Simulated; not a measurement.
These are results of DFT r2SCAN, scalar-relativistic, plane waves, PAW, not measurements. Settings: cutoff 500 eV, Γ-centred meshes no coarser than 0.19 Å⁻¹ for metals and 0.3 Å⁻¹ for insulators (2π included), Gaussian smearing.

These are static lattice energies at zero pressure. The comparison covers the computed candidates alone. For metals, differences of a few meV/atom aren't resolved. No run is spin-polarised.

6 distinct structures were compared, and 2 of them are shown here.

(1) Which of these relaxed structures of ZnS is the lowest in energy?
A.

```
Zn S
1.0
     6.05016    0.00000    0.00000
    -3.02508    5.23959    0.00000
     0.00000    0.00000    3.39303
Zn S
3 3
Cartesian
  3.0251 0.0000 0.0000
  1.5125 2.6198 0.0000
  -1.5125 2.6198 0.0000
  0.0000 0.0000 0.0000
  0.0000 3.4931 1.6965
  3.0251 1.7465 1.6965
```

B.

```
Zn S
1.0
     3.80992    0.00000    0.00000
    -1.90496    3.29949    0.00000
     0.00000    0.00000   24.91047
Zn S
8 8
Direct
  0.33333 0.66667 0.75003
  0.33333 0.66667 0.12494
  0.00000 0.00000 0.00004
  0.66667 0.33333 0.87516
  0.66667 0.33333 0.25003
  0.33333 0.66667 0.37516
  0.00000 0.00000 0.50004
  0.66667 0.33333 0.62494
  0.00000 0.00000 0.59372
  0.66667 0.33333 0.96881
  0.33333 0.66667 0.21862
  0.66667 0.33333 0.34388
  0.33333 0.66667 0.84388
  0.33333 0.66667 0.46881
  0.66667 0.33333 0.71862
  0.00000 0.00000 0.09372
```

Answers

(1) B. The P6_3mc (No. 186) one; the other lies 709 meV/atom higher.

Time and hardware: 15 of the runs behind this (r2SCAN cell relaxation; inputs of 2 to 32 atoms) took 7.2 s to 7.3 min of wall time each (median 24 s), on 1 to 8 threads of various AMD EPYC, Arm Neoverse and Intel Xeon processors (where recorded). Some hosts were shared, and the program was a development build.
